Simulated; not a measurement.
# Calculated Mg-25 NMR of the central transition for KMgH₃N₂

Cell: an entry of the Crystallography Open Database (COD), ions relaxed with PBE at fixed cell.

```cif
data_structure
_symmetry_space_group_name_H-M 'P 1'
_symmetry_Int_Tables_number 1
_cell_length_a 9.3497
_cell_length_b 3.6631
_cell_length_c 9.8901
_cell_angle_alpha 90.000
_cell_angle_beta 90.000
_cell_angle_gamma 90.000
_cell_volume 338.72
loop_
_atom_site_label
_atom_site_type_symbol
_atom_site_fract_x
_atom_site_fract_y
_atom_site_fract_z
_atom_site_occupancy
K1 K 0.22634 0.75000 0.16242 1
K2 K 0.27366 0.25000 0.66242 1
K3 K 0.72634 0.75000 0.33758 1
K4 K 0.77366 0.25000 0.83758 1
Mg5 Mg 0.03529 0.25000 0.39512 1
Mg6 Mg 0.46471 0.75000 0.89512 1
Mg7 Mg 0.53529 0.25000 0.10488 1
Mg8 Mg 0.96471 0.75000 0.60488 1
H9 H 0.23475 0.75000 0.45300 1
H10 H 0.26525 0.25000 0.95300 1
H11 H 0.73475 0.75000 0.04700 1
H12 H 0.76525 0.25000 0.54700 1
H13 H 0.44247 0.03217 0.36090 1
H14 H 0.05753 0.96783 0.86090 1
H15 H 0.94247 0.46783 0.13910 1
H16 H 0.55753 0.53217 0.63910 1
H17 H 0.55753 0.96783 0.63910 1
H18 H 0.94247 0.03217 0.13910 1
H19 H 0.05753 0.53217 0.86090 1
H20 H 0.44247 0.46783 0.36090 1
N21 N 0.12478 0.75000 0.45476 1
N22 N 0.37522 0.25000 0.95476 1
N23 N 0.62478 0.75000 0.04524 1
N24 N 0.87522 0.25000 0.54524 1
N25 N 0.48466 0.25000 0.30950 1
N26 N 0.01534 0.75000 0.80950 1
N27 N 0.98466 0.25000 0.19050 1
N28 N 0.51534 0.75000 0.69050 1
```

Atoms are numbered from 1 in the order listed; like atoms form one site, named after its first atom.

Method: Kohn–Sham DFT, PBE, plane waves and PAW, scalar-relativistic, 420 eV cutoff, Γ-centred 3×8×3 k-points, Fermi–Dirac smearing 0.02 eV.

Mg-25 has I = 5/2 and Q = 199.4 mb (Pyykkö 2018); at 11.7 T its Larmor frequency is ν₀ = 30.5 MHz. Only the quadrupole interaction is simulated: positions count from each site's isotropic chemical shift, and shift anisotropy, dipolar and J coupling are left out.

Simulated pattern of one Mg site (static powder, Gaussian broadening 2 kHz):

| offset (kHz) | height |
| --- | --- |
| -37.96 | 0 |
| -36.44 | 1 |
| -34.93 | 14 |
| -33.41 | 38 |
| -31.89 | 44 |
| -30.37 | 46 |
| -28.85 | 48 |
| -27.33 | 49 |
| -25.81 | 52 |
| -24.29 | 54 |
| -22.77 | 58 |
| -21.25 | 61 |
| -19.73 | 66 |
| -18.21 | 74 |
| -16.69 | 88 |
| -15.18 | 100 |
| -13.66 | 86 |
| -12.14 | 74 |
| -10.62 | 69 |
| -9.10 | 65 |
| -7.58 | 63 |
| -6.06 | 62 |
| -4.54 | 61 |
| -3.02 | 60 |
| -1.50 | 60 |
| 0.02 | 59 |
| 1.54 | 52 |
| 3.06 | 50 |
| 4.57 | 54 |
| 6.09 | 59 |
| 7.61 | 68 |
| 9.13 | 89 |
| 10.65 | 99 |
| 12.17 | 66 |
| 13.69 | 50 |
| 15.21 | 44 |
| 16.73 | 36 |
| 18.25 | 14 |
| 19.77 | 1 |
| 21.29 | 0 |

Problem. Which |C_Q| and η does the pattern imply?

Solution. The pattern spans 52.4 kHz before broadening and its centre of gravity is at -7.85 kHz, which fixes P_Q; the places of the horns and steps fix η. That gives P_Q = 6.32 MHz, |C_Q| = 6.17 MHz and η = 0.39. The sign of C_Q can't be read from the pattern.

The run behind this (28 atoms in its input) took 3 min of wall time on 2 threads of Intel Xeon at 2.5 GHz (Skylake/Cascade Lake), with a peak memory of 1 GiB. The command was `dft run input.yaml --threads 2 --pin off --max-ram 5120MiB --backend cpu --events-out ev --progress --plain --runs-dir out`. The host was shared, and the program was a development build.
